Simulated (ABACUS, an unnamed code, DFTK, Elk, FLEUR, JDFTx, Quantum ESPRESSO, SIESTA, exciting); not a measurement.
## LiH: programs and potentials compared

```
CELL_PARAMETERS angstrom
0.00000 2.03675 2.03675
2.03675 0.00000 2.03675
2.03675 2.03675 0.00000
ATOMIC_POSITIONS crystal
Li 0.00000 0.00000 0.00000
H 0.50000 0.50000 0.50000
```

Alike in all runs: task equation of state; functional PBE; k mesh 11 × 11 × 11; occupations fermi-dirac, width 0.05 eV; no spin polarisation; no spin-orbit coupling.

| program and potentials | plane-wave cutoff (eV) | notes | equilibrium volume (Å³/atom) | bulk modulus (GPa) |
| --- | --- | --- | --- | --- |
| SIESTA, files PseudoDojo sr-pbe-0.4.1-standard, DZP (energy shift 0.003 Ry; two zetas on semicore shells) | - | atomic basis | 8.04 | 40.4 |
| ABACUS, PseudoDojo NC SR 0.4.1 PBE standard, plane waves | 1007 | - | 8.04 | 36.3 |
| unnamed code, all-electron LAPW, scalar-relativistic | - | - | 8.04 | 36.2 |
| DFTK, PseudoDojo SR PBE 0.4.1 standard (PBE) | 1007 | - | 8.04 | 36.3 |
| Elk, all-electron APW+lo, large basis | - | - | 8.04 | 36.1 |
| JDFTx, PseudoDojo-SR-PBE-0.5-standard | 1007 | - | 8.04 | 36.3 |
| unnamed code, unnamed-code PAW (earlier soft set) | 420 | - | 8.05 | 36.4 |
| FLEUR, all-electron, FLAPW | - | - | 8.04 | 35.9 |
| exciting, all-electron LAPW+lo, shipped species files, valence relativity zora | - | - | 8.05 | 37.1 |
| Quantum ESPRESSO, SSSP 1.3 efficiency PBE | 816 | - | 8.04 | 36.2 |

The equilibrium volume spans 8.04 (SIESTA, files PseudoDojo sr-pbe-0.4.1-standard, DZP (energy shift 0.003 Ry; two zetas on semicore shells)) to 8.05 Å³/atom (exciting, all-electron LAPW+lo, shipped species files, valence relativity zora), with all-electron results at 8.04 to 8.05. The bulk modulus spans 35.9 (FLEUR, all-electron, FLAPW) to 40.4 GPa (SIESTA, files PseudoDojo sr-pbe-0.4.1-standard, DZP (energy shift 0.003 Ry; two zetas on semicore shells)), with all-electron results at 35.9 to 37.1. The bulk modulus of SIESTA, files PseudoDojo sr-pbe-0.4.1-standard, DZP (energy shift 0.003 Ry; two zetas on semicore shells) lies far from the others; the cause wasn't traced. Rows in atomic bases carry the error of their basis and grid, which can be large.

The functional is the same throughout but for its coding, so the spread measures potentials, basis and numerics; runs on potential files found faulty are left out.

Wall times with 2 atoms in the input, where recorded: PBE equation of state in the unnamed code (2 runs), 3.7 to 5.1 s each on one thread. Each time covers all that its run computed. The hosts were shared, so the times are rough. The unnamed code was a development build. Quantum ESPRESSO was version 7.5.
